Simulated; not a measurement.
TiMo:

```
CELL_PARAMETERS angstrom
1.59357 -2.36042 0.00000
1.59357 2.36042 0.00000
0.00000 0.00000 4.25072
ATOMIC_POSITIONS crystal
Mo 0.00000 0.00000 0.00000
Ti 0.50000 0.50000 0.50000
```

The cell comes from a database or a generator and needn't be the stable form of this composition.

- Program: an electronic-structure code
- Task: single point
- Functional: PBEsol
- Potentials or basis: built-in PAW
- Cutoff: 420 eV (not typed: the program's choice for these potentials)
- k mesh: 10 × 10 × 6
- Occupations: fermi-dirac, width 0.05 eV
- Spin: no spin polarisation

On this cell: pressure -6.6 GPa; largest force under 0.003 eV/Å; band gap on the k mesh none (metal or under the smearing width).

The same run follows on a disturbed copy (atoms moved at random, drawn with an rms of 0.05 Å):

```
Mo Ti
1.0
     1.59357   -2.36042    0.00000
     1.59357    2.36042    0.00000
     0.00000    0.00000    4.25072
Mo Ti
1 1
Cartesian
  0.0211 -0.0085 0.0239
  1.5814 -0.0215 2.1206
```

What does the disturbed cell give?

The energy (extrapolated to zero smearing) moves by +2.8 meV/atom; pressure -6.5 GPa; largest force 0.249 eV/Å; band gap on the k mesh none (metal or under the smearing width).

Forces on the atoms (eV/Å):
```
Mo  -0.199 -0.039 -0.144
Ti   0.199  0.039  0.144
```

Stress tensor (GPa, compression positive):
```
-6.58 -0.02  0.05
-0.02 -7.57  0.02
 0.05  0.02 -5.50
```

Caveats: the PAW data sets come from PBE, with cores solved anew for the run's functional, which leaves a small shift of forces and pressure.

Time and hardware: of two timed runs behind this (PBEsol single point; inputs of 2 atoms), the shorter needed 2.9 s of wall time and the longer 16 s, on one thread of Intel Xeon at 2.3 GHz. Launch command: `dft run input.yaml --threads 1 --pin off --max-ram 3584MiB --backend cpu --events-out ev --progress --plain --runs-dir out`. The hosts were shared, and the program was a development build.
